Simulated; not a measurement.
# Run, NbGa3

input.yaml

```yaml
crystal:
  lattice:
    - [0.0, 3.851205, 0.0]
    - [3.851205, 0.0, 0.0]
    - [1.925603, 1.925603, -4.440572]
  atoms:
    - { symbol: Ga, position: [0.5, 0.5, 0.0] }
    - { symbol: Nb, position: [0.0, 0.0, 0.0] }
    - { symbol: Ga, position: [0.75, 0.25, 0.5] }
    - { symbol: Ga, position: [0.25, 0.75, 0.5] }
  symmetry: { tolerance: 0.0003 }
kpoints:
  mp_grid: { grid: [7, 7, 7], shift: [0, 0, 0] }
  band_path:
    path:
      - [0.0, 0.0, 0.0]
      - [0.5, 0.5, 0.5]
      - [0.5, 0.5, 0.25]
      - [0.0, 0.5, 0.0]
      - [0.0, 0.0, 0.0]
      - [0.0, 0.0, -0.5]
      - [0.0, 0.40597887, -0.29701056]
      - [0.0, 0.59402113, 0.29701056]
      - [0.0, 0.0, 0.0]
      - [0.5, 0.5, 0.5]
      - [0.40597887, 0.59402113, 0.5]
    npoints: 6
magnetization:
  spin_polarized: false
scf:
  occupations: { method: fermi_dirac, width: 0.0262 }
  lower_state_search: "off"
  max_iter: 200
hamiltonian:
  pseudopotentials: { kind: paw }
  xc: r2scan
  hubbard:
    projectors: all-electron-ortho-atomic
    sites: [{ species: Nb, l: d, u_eff: 1.02 }]
basis:
  ecutwfc: 500
  fft_grid_basis: typed
output:
  forces: true
  stress: true
  eigenvalues: true
  bader: true
  populations: true
  elf: true
  write_potential: true
  volumetric_format: npy
  dos:
    e_range: [-12, 8]
    de: 0.05
    projected: { site_lists: { Ga: [Ga], Nb: [Nb] } }
checkpoint:
  read: saved_state
```

The saved state is an earlier solution for the same cell, perhaps on another mesh. 

Output (shortened):

```
SCF iter   1: F=-15934.5358 eV  Δρ=4.45e-3  dr2=1.71e-3  dr2_τ=2.10e-3
SCF iter   2: F=-15934.5368 eV  Δρ=2.47e-3  dr2=6.67e-4  dr2_τ=1.88e-4
SCF iter   3: F=-15934.5372 eV  Δρ=3.40e-4  dr2=4.90e-5  dr2_τ=3.20e-6
SCF iter   4: F=-15934.5372 eV  Δρ=1.88e-4  dr2=8.26e-6  dr2_τ=1.05e-6
SCF iter   5: F=-15934.5372 eV  Δρ=6.75e-5  dr2=1.77e-6  dr2_τ=1.36e-7
SCF iter   6: F=-15934.5372 eV  Δρ=1.55e-5  dr2=1.20e-7  dr2_τ=8.43e-9
SCF iter   7: F=-15934.5372 eV  Δρ=7.04e-6  dr2=1.80e-8  dr2_τ=4.01e-10
Free energy (F): -15934.5372 eV
Harris-Foulkes:  -15934.5372 eV  (|F-HF|=1.87e-8)
Internal energy: -15934.5360 eV  (E = F + TS)
E sigma→0 (E₀):  -15934.5366 eV
Entropy (-TS):   -0.0012 eV (-0.309 meV/atom)
Fermi energy:    13.9526 eV
--- Stress (GPa, compression-positive) ---
       -5.8602       0.0000       0.0000
        0.0000      -5.8602       0.0000
        0.0000       0.0000      -5.9107
  P = ⅓ Tr σ = -5.8770 GPa (-58.770 kbar)
--- Löwdin populations: 4 sites ---
  site symbol       q [e]
     0     Ga     13.0196
     1     Nb     12.7878
     2     Ga     13.0591
     3     Ga     13.0591
  spilling = 0.0014 (of n_electrons = 52.0000)
--- Bader charges: 4 sites ---
  site symbol  charge [e]  shift [e]
     0     Ga     -0.2652     0.0000
     1     Nb      0.7011     0.0000
     2     Ga     -0.2180     0.0000
     3     Ga     -0.2179     0.0000
```

Origin: a database entry at a rescaled volume. Caveats: a Hubbard term without moments, so a magnetic state may lie lower.

Run time: the run behind this (4 atoms in its input) took 31 s of wall time on one thread (processor not recorded). The program was a development build.
